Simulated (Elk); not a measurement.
# Re: energy less reference against radius times cutoff

All-electron APW+lo DFT of a crystal at fixed atoms; convergence with one numerical setting: free energy less that at the reference value of the setting, and other results at the setting. The results are calculated, by Elk 11.2.3 patched.

Structure of every row (space group P6_3/mmc, No. 194):
```
Re
1.0
      2.6029     0.0000     0.0000
     -1.3015     2.2542     0.0000
      0.0000     0.0000     4.1620
Re
2
Direct
  0.33333 0.66667 0.25000
  0.66667 0.33333 0.75000
```

Settings of every row: method all-electron APW+lo; functional PBE; relativity scalar; k mesh 14x14x8; filling fermi-dirac; smearing width 0.0272 eV; density cutoff 16 1/bohr; wave l max 10; potential l max 7; inner l max 3; radial mesh scale 2; empty states per atom 8; radial step 4; loop limit 120; potential tolerance 1e-06 hartree; point nuclei yes; added local orbitals none; energy tolerance 1e-05 hartree; reference radius times cutoff 10.

Atom:
| element | start moment (sign of the seed field) | sphere radius (Å) |
| --- | --- | --- |
| Re | 0 | 1.1801 |
| Re | 0 | 1.1801 |

Limits: cell far from its zero-pressure volume; convergence sweep; field gradient without spin-orbit coupling on heavy atoms; no gap: field gradients move with the k mesh; no spin-orbit coupling on heavy atoms.

| row | radius times cutoff | energy less reference (meV/atom) |
| --- | --- | --- |
| 1 | 6.5 | 1049 |
| 2 | 7 | 515 |
| 3 | 7.5 | ? |
| 4 | 8 | 122 |
| 5 | 8.5 | 57 |
| 6 | 10 | 0 |

Question: what energy less reference should row 3 give?

Worked fit of energy less reference. Measure energy less reference from the row at the highest cutoff, 0 meV/atom, and take the logarithm of what remains: 6.5 → 6.96, 7 → 6.24, 8 → 4.80, 8.5 → 4.04. A straight line through these is ln|rest| = 16.41 − 1.453 × cutoff, so the rest falls by a factor of e every 0.688 ; from 4 rows that is a rough guide, not a law, and the row at the highest cutoff isn't the limit itself. At 7.5  the line gives ln|rest| = 5.512, a rest of 248 meV/atom, and so 0 + 248 = 248 meV/atom.

The calculation gave 249 meV/atom. The fit lies 1 meV/atom (0.095 % of the column's range) below it, one unit of the last digit.

Cost: 6 timed runs behind this (inputs of 2 atoms) took 64 s to 3.6 min of wall time each (median 1.7 min), on one thread of Arm Neoverse N1 or Intel Xeon Platinum 8488C (Sapphire Rapids), where recorded. Some hosts were shared, so the times are rough.
